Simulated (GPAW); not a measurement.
# MgBr2 (P-3m1) in GPAW: single point with PBE

Aim: the single point of MgBr2 with PBE.

Everything below comes from runs of GPAW 26.7.0. Logs are shortened: lines on timing, memory, paths and dates and some standing lists are left out, and cuts for length are marked. The log counts tension as positive stress, the text compression.

## Step 1: The crystal as given

It takes space group P-3m1 (No. 164, trigonal). Conventional cell: a = 3.810 Å, b = 3.810 Å, c = 6.260 Å, α = 90.00°, β = 90.00°, γ = 120.00°. Around Br (site symmetry 3m) lie 3 Mg at 2.70 Å. Mg (site symmetry -3m) has 6 Br at 2.70 Å as nearest neighbours.

## Step 2: Single point, PBE

MgBr2.xyz

```xyz
3
Lattice="3.8100000000 0.0000000000 0.0000000000 -1.9050000000 3.2995567884 0.0000000000 0.0000000000 0.0000000000 6.2600000000" Properties=species:S:1:pos:R:3 pbc="T T T"
Br     1.9050000002      1.0998522627      4.6950000000
Br    -0.0000000002      2.1997045257      1.5650000000
Mg     0.0000000000      0.0000000000      0.0000000000
```

Potentials or basis: GPAW PAW data sets (gpaw-data 1.2.1), pw.

On the command line:

```
$ OMP_NUM_THREADS=1 gpaw run MgBr2.xyz -p 'mode=PW(800),xc=PBE,kpts={size:(8,8,5),gamma:True},occupations={name:fermi-dirac,width:0.05},nbands=22,convergence={density:1e-05,energy:1e-05},maxiter=150,txt=gpaw.txt' --properties efs -w gs.gpw
```

Standard output:

```text
__  _  _
 | _ |_)|_||  |
 |__||  | ||/\| - 26.7.0

Input parameters:
  mode=PW(ecut=800.0),
  convergence={'density': 1e-05, 'energy': 1e-05},
  kpts=MonkhorstPack(size=[8, 8, 5], gamma=True),
  maxiter=150,
  nbands=22,
  occupations=Occupations(name='fermi-dirac', width=0.05),
  xc=XC(name='PBE')

Diagonalizing LCAO Hamiltonian
Converting LCAO to pw mode

             Br

         Br

       Mg

Atoms  # Å, Bohr magnetons
|   | symbol |         x |        y |        z |    initial magnetic moments |
|---|--------|-----------|----------|----------|-----------------------------|
| 0 |     Br |  1.905000 | 1.099852 | 4.695000 | ( 0.0000,  0.0000,  0.0000) |
| 1 |     Br | -0.000000 | 2.199705 | 1.565000 | ( 0.0000,  0.0000,  0.0000) |
| 2 |     Mg |  0.000000 | 0.000000 | 0.000000 | ( 0.0000,  0.0000,  0.0000) |

Unit cell  # Å
| periodic |         x |        y |        z |  lengths |     angles |
|----------|-----------|----------|----------|----------|------------|
|      yes |  3.810000 | 0.000000 | 0.000000 | 3.810000 |  90.000000 |
|      yes | -1.905000 | 3.299557 | 0.000000 | 3.810000 |  90.000000 |
|      yes |  0.000000 | 0.000000 | 6.260000 | 6.260000 | 120.000000 |

Number of symmetries: 12
Symmetry operations  # r_c * U_cc + t_c -> r_c
|    | kind |            matrix            |
|----|------|------------------------------|
|  0 |  σ   |  1, 1, 0,  0,-1, 0,  0, 0, 1 |
|  1 |  S6  |  1, 1, 0, -1, 0, 0,  0, 0,-1 |
|  2 |  E   |  1, 0, 0,  0, 1, 0,  0, 0, 1 |
|  3 |  C2  |  1, 0, 0, -1,-1, 0,  0, 0,-1 |
|  4 |  C2  |  0, 1, 0,  1, 0, 0,  0, 0,-1 |
|  5 |  C3  |  0, 1, 0, -1,-1, 0,  0, 0, 1 |
|  6 |  S6  |  0,-1, 0,  1, 1, 0,  0, 0,-1 |
|  7 |  σ   |  0,-1, 0, -1, 0, 0,  0, 0, 1 |
|  8 |  σ   | -1, 0, 0,  1, 1, 0,  0, 0, 1 |
|  9 |  i   | -1, 0, 0,  0,-1, 0,  0, 0,-1 |
| 10 |  C3  | -1,-1, 0,  1, 0, 0,  0, 0, 1 |
| 11 |  C2  | -1,-1, 0,  0, 1, 0,  0, 0,-1 |

BZ-sampling:
  Number of BZ points: 320
  Number of IBZ points: 40

  Monkhorst-Pack size: [8, 8, 5]
  Monkhorst-Pack shift: [0.0625, 0.0625, 0.0]

K-points  # in reciprocal-cell coordinates
|     |                                coordinates |     weight |
|-----|--------------------------------------------|------------|
|   0 | (  0.00000000,   0.00000000,   0.00000000) | 0.00312500 |
|   1 | (  0.00000000,   0.00000000,   0.20000000) | 0.00625000 |
|   2 | (  0.00000000,   0.00000000,   0.40000000) | 0.00625000 |
|   3 | (  0.12500000,   0.00000000,  -0.40000000) | 0.01875000 |
|   4 | (  0.12500000,   0.00000000,  -0.20000000) | 0.01875000 |
|   5 | (  0.12500000,   0.00000000,   0.00000000) | 0.01875000 |
|   6 | (  0.12500000,   0.00000000,   0.20000000) | 0.01875000 |
|   7 | (  0.12500000,   0.00000000,   0.40000000) | 0.01875000 |
|   8 | (  0.25000000,  -0.12500000,   0.00000000) | 0.01875000 |
|   9 | (  0.25000000,  -0.12500000,   0.20000000) | 0.03750000 |
| ... |                                            |            |
|  39 | (  0.50000000,   0.50000000,   0.40000000) | 0.01875000 |

Plane wave coefficients: 4068
Cutoff: 800.0 eV

Spin-components: 1 (collinear spins)
Bands:           22
Projectors:      15
Spin-degeneracy: 2
Datatype:        complex128

Parallelization:
  kpt:    1
  domain: 1
  band:   1

Density:
  Valence electrons: 24.0
  Components: 1
  Grid points: [25 25 42]
  Charge: 0.0  # |e|

Potential:
  Grid points: [25 25 42]

species:
  Br:
    name:    Bromine
    Z:       35.0
    valence: 7
    core:    28
    charge:  0.0  # [|e|]
    compensation charges:
      type: gauss
      rc: 0.35  # [Å]
      lmax: 2
    cutoffs:
      filter: 1.98  # [Å]
      core: 2.38  # [Å]
    projectors
    | kind |    occ | energy [eV] | rcut [Å] |
    |------|--------|-------------|----------|
    |   4s |  2.000 |     -20.121 |    1.111 |
    |   4p |  5.000 |      -7.861 |    1.111 |
    |    s |        |       7.091 |    1.111 |
    |    p |        |      19.351 |    1.111 |
    |    d |        |       0.000 |    1.111 |

    Using partial waves for Br as LCAO basis

  Mg:
    name:    Magnesium
    Z:       12.0
    valence: 10
    core:    2
    charge:  0.0  # [|e|]
    compensation charges:
      type: gauss
      rc: 0.33  # [Å]
      lmax: 2
    cutoffs:
      filter: 1.86  # [Å]
      core: 0.54  # [Å]
    projectors
    | kind |    occ | energy [eV] | rcut [Å] |
    |------|--------|-------------|----------|
    |   2s |  2.000 |     -79.840 |    1.090 |
    |   3s |  2.000 |      -4.705 |    1.090 |
    |   2p |  6.000 |     -46.613 |    1.085 |
    |   3p |  0.000 |      -1.330 |    1.085 |
    |    d |        |       0.000 |    1.037 |

    Using partial waves for Mg as LCAO basis

Reference energy: -147254.140347  # eV

eigensolver:
  PPCG
  Converge bands: occupied
  niter=2

density mixing:
  MSR1-Mixer
  Pratt-step length: 0.05
  Maximum mixing coefficient: 0.75
  Old densities: 10
  SVD Regularization: 0.005
  Good broyden scale: 1.0
  Trust region scale: 1.0
  Backstep threshold: 4.0
  History deletion threshold: 6.0
  Fourier metric: weight=20.0, sigma=0.015

occupation numbers:
  Fermi-Dirac:
    width: 0.0500  # eV

poisson solver:
  ecut: 6400.0  # eV

xc functional:
  name: PBE with 2 nearest neighbor stencil

convergence criteria:
- Maximum integral of absolute [dens]ity change: 1e-05 electrons / valence electron
- Maximum [total energy] change in last 3 cyles: 1e-05 eV / valence electron
- Maximum integral of absolute [eigenst]ate change: 4e-08 eV^2 / valence electron
maximum number of iterations: 150

SCF iterations
|iter     | |      energy | eigst |  dens |
|---------|-|-------------|-------|-------|
|iter:   1| |   -9.486963 | -0.17 |       |
|iter:   2| |   -9.452305 | -1.94 | -1.31 |
|iter:   3| |   -9.325038 | -1.98 | -1.34 |
|iter:   4| |   -9.324359 | -2.68 | -1.89 |
|iter:   5| |   -9.323156 | -3.95 | -2.25 |
|iter:   6| |   -9.323592 | -4.58 | -2.58 |
|iter:   7| |   -9.323602 | -6.19 | -3.49 |
|iter:   8| |   -9.323603c| -7.07 | -4.01 |
|iter:   9| |   -9.323603c| -7.48c| -4.74 |
|iter:  10| |   -9.323603c| -8.41c| -5.71c|

Converged in 10 steps
Energy contributions relative to reference atoms: (reference = -147254.140347)

Energy contributions:
  Kinetic:          12.009588
  Coulomb:         -11.034262
  Zero:             -0.034642
  External:          0.000000
  Xc:              -10.264287
  Entropy:           0.000000
  Spinorbit:         0.000000
  ----------------------------
  Free energy:      -9.323603
  Extrapolated:     -9.323603

dipole moment: (-2.735451, -4.737940, -8.988937)  # |e|*Ang

Fermi level: 3.373
Eigenvalues  # (at kpt = [0.000, 0.000, 0.000])
| band index |      eig [eV] | occ [0-2] |
|------------|---------------|-----------|
|          0 |       -73.202 |     2.000 |
|        ... |               |           |
|          4 |       -12.461 |     2.000 |
|          5 |       -11.820 |     2.000 |
|          6 |        -2.165 |     2.000 |
|          7 |         0.907 |     2.000 |
|          8 |         0.907 |     2.000 |
|          9 |         1.292 |     2.000 |
[... 8 lines left out ...]
|         18 |        11.704 |     0.000 |
|         19 |        12.910 |     0.000 |
|        ... |               |           |
|         21 |        13.188 |     0.000 |

Gap: 4.279 eV
Transition (v -> c):
  (s=0, k=0, n=11, [0.00, 0.00, 0.00]) -> (s=0, k=0, n=12, [0.00, 0.00, 0.00])
No difference between direct/indirect transitions

Forces  # eV/Ang
|        x |       y |        z |
|----------|---------|----------|
|  0.00000 | 0.00000 |  0.34928 |  # Br   0
| -0.00000 | 0.00000 | -0.34928 |  # Br   1
| -0.00000 | 0.00000 |  0.00000 |  # Mg   2

Stress tensor  # eV/Ang^3
|         x |         y |         z |
|-----------|-----------|-----------|
| -0.007085 | -0.000000 |  0.000000 |
| -0.000000 | -0.007085 |  0.000000 |
|  0.000000 |  0.000000 | -0.000313 |

# Writing to gs.gpw (mode='')
```

It took 32 s on 1 thread of AMD EPYC 7R13 (Zen 3), shared host; peak memory 0.25 GiB.

What came out:

| Property | Result |
| --- | --- |
| Free energy | -9.3236 eV |
| Pressure | 0.8 GPa |
| Largest force | 0.349 eV/Å |
| Band gap on the k mesh | 4.28 eV, direct |

Forces on the atoms (eV/Å):
```
Br   0.000  0.000  0.349
Br   0.000  0.000 -0.349
Mg   0.000  0.000  0.000
```

Stress tensor (GPa, compression positive):
```
1.14 0.00 0.00
0.00 1.14 0.00
0.00 0.00 0.05
```

Caveat: an odd mesh through Γ misses points on the zone boundary, where band edges often lie; the cell's inner coordinates are idealised or old, which leaves forces on the atoms; this functional lacks dispersion, which binds the layers, so the pressure and a relaxed spacing across them are unreliable.
